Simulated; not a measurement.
**Fe (P-1) under compression and expansion**

```
Fe
1.0
     2.41537    0.00000    0.00000
     1.20126    2.35867    0.00000
     0.00726   -0.00016    4.27309
Fe
2
Direct
  0.86300 0.77052 0.75000
  0.13700 0.22948 0.25000
```

The reference geometry is a structure from the Materials Project; nothing is relaxed.

Functional, mesh and filling: PBEsol, 13×12×7 k mesh, Fermi–Dirac smearing of 0.05 eV. PAW means the program on its default frozen-core files; LAPW is all-electron LAPW. Site moments are integrated in spheres about the atoms, whose radii differ between the methods. Start moments of the first PAW run (μB): Fe1 3, Fe2 3.

The cell shown is scaled evenly to other volumes, and every spin-polarised run starts from the same moments.

| V/V₀ | Å³/atom | M PAW (μB/cell) | M LAPW (μB/cell) | largest site moment, PAW (μB) | P PAW (GPa) | P LAPW (GPa) | F − F(unpolarised), PAW (meV/atom) |
| --- | --- | --- | --- | --- | --- | --- | --- |
| 0.72 | 8.76 | 0.00 | 0.00 | 0.00 | 53.2 | 53.1 | 0 |
| 0.8 | 9.74 | 0.00 | – | 0.00 | 7.3 | – | 0 |
| 0.85 | 10.35 | 0.00 | 0.00 | 0.00 | -10.9 | -11.0 | 0 |
| 0.9 | 10.95 | 4.40 | – | 2.19 | 3.6 | – | -31 |
| 0.95 | 11.56 | 4.74 | 4.74 | 2.37 | -5.2 | -5.3 | -136 |
| 1 | 12.17 | 5.07 | 5.07 | 2.54 | -11.1 | -11.2 | -243 |
| 1.05 | 12.78 | 5.30 | – | 2.66 | -16.1 | – | -350 |
| 1.1 | 13.39 | 5.40 | 5.40 | 2.73 | -20.6 | -20.6 | -452 |
| 1.18 | 14.36 | 5.51 | 5.51 | 2.80 | -25.7 | -25.7 | -600 |

The moments are gone at V/V₀ = 0.85 (-11 GPa) and below, and present from 0.9 (4 GPa) upwards, where the largest is 2.19 μB at first.

Problem. How fast does the largest site moment change with volume about V₀?

Solution. d ln m/d ln V ≈ ln(2.664/2.371)/ln(1.05/0.95) = 1.16. A value over one marks an itinerant moment that hangs on the bandwidth.

Problem. Fit a third-order Birch–Murnaghan equation to the PAW pressures of the magnetic runs between 0.85 and 1.11 V₀. What are the zero-pressure volume and bulk modulus?

Solution. V = 11.19 Å³/atom (0.920 V₀), B = 155 GPa, B′ = 3.4, with a worst miss of 0.42 GPa. Cell shape and inner coordinates are held, so these aren't the relaxed crystal's values unless symmetry fixes them.

The PAW files were made with PBE; the program remakes their cores once for the run's functional and then keeps them frozen. This cell lies far from its zero-pressure volume, so the numbers describe the cell as given rather than the relaxed compound.  The runs typed with the search for lower states off end where their start leads. These are results for the start and cell typed. The real compound can order otherwise, in a larger cell, or not at all, since semilocal functionals at zero temperature often overstate magnetism. Left out because it didn't converge or finish: LAPW, volume scaled by 1.18, no spin polarisation.

Cost: 24 timed runs behind this (inputs of 2 atoms) took 7.2 s to 19 min of wall time each (median 32 s), on one thread of Intel Xeon Platinum 8488C (Sapphire Rapids). Launch command: `dft run input.yaml --threads 1 --pin off --max-ram 3072MiB --backend cpu --events-out ev --progress --plain --runs-dir out`. The hosts were shared, and the program was a development build.
